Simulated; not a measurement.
The calculation used DFT PBE, scalar-relativistic, plane waves, PAW. Settings: cutoff 420 eV, Γ-centred meshes spaced at most about 0.3 Å⁻¹, and about 0.25 Å⁻¹ or finer for metals (2π included), Gaussian smearing. No spin polarisation.

These are static total energies at zero pressure.

**Question.** Which of these relaxed structures of AuBr3 is the lowest in energy?
A.

```xyz
8
Lattice="4.7273 0.0000 0.0000 -2.3636 4.0939 0.0000 0.0000 0.0000 14.5370" Properties=species:S:1:pos:R:3 pbc="T T T"
Au    0.0000    2.7293    3.6342
Au    2.3636    1.3646   10.9027
Br    0.0000    0.0000    3.6342
Br    0.0000    0.0000   10.9027
Br    0.0000    2.7293    6.0937
Br    2.3636    1.3646   13.3622
Br    0.0000    2.7293    1.1748
Br    2.3636    1.3646    8.4432
```

B.

```xyz
4
Lattice="0.0000 3.6480 3.6480 3.6480 0.0000 3.6480 3.6480 3.6480 0.0000" Properties=species:S:1:pos:R:3 pbc="T T T"
Au    0.0000    0.0000    0.0000
Br    3.6480    3.6480    3.6480
Br    1.8240    1.8240    1.8240
Br    5.4720    5.4720    5.4720
```

C.

```xyz
4
Lattice="3.1450 0.0000 0.0000 0.0000 3.1450 0.0000 0.0000 0.0000 12.2870" Properties=species:S:1:pos:R:3 pbc="T T T"
Au    0.0000    0.0000    0.0000
Br    1.5725    1.5725   10.2503
Br    0.0000    0.0000    6.1435
Br    1.5725    1.5725    2.0367
```

**Answer.** A. The next of these, C, lies 0.35 eV/atom higher. Forms: A P6_3/mmc; C P4/mmm; B BiF3 (D0_3) type, Fm-3m. Counting Br atoms around Au (those within 1.25 times the shortest such distance or 1.15 times the sum of covalent radii; a plus sign parts nearer from farther groups; the shortest distance is added where it is long for a bond): A has Au 2+3; C has Au 8; B has Au 8+6 from 3.2 Å. All come from invented guesses. The lowest form computed isn't among them: it has space group P2_1/c (No. 14), 37.4 Å³/atom, is reached from a Materials Project cell and lies 199 meV/atom below the best shown.

No dispersion correction is applied, so the spacing and binding between layers, chains or molecules are poorly described (P6_3/mmc, P4/mmm), and this can change margins and order among such cells. These runs have no spin–orbit coupling, which can matter for Au. Cells relaxed within their symmetry can be saddle points. Some candidate types were left out of the draw beforehand, so a known form may be missing.
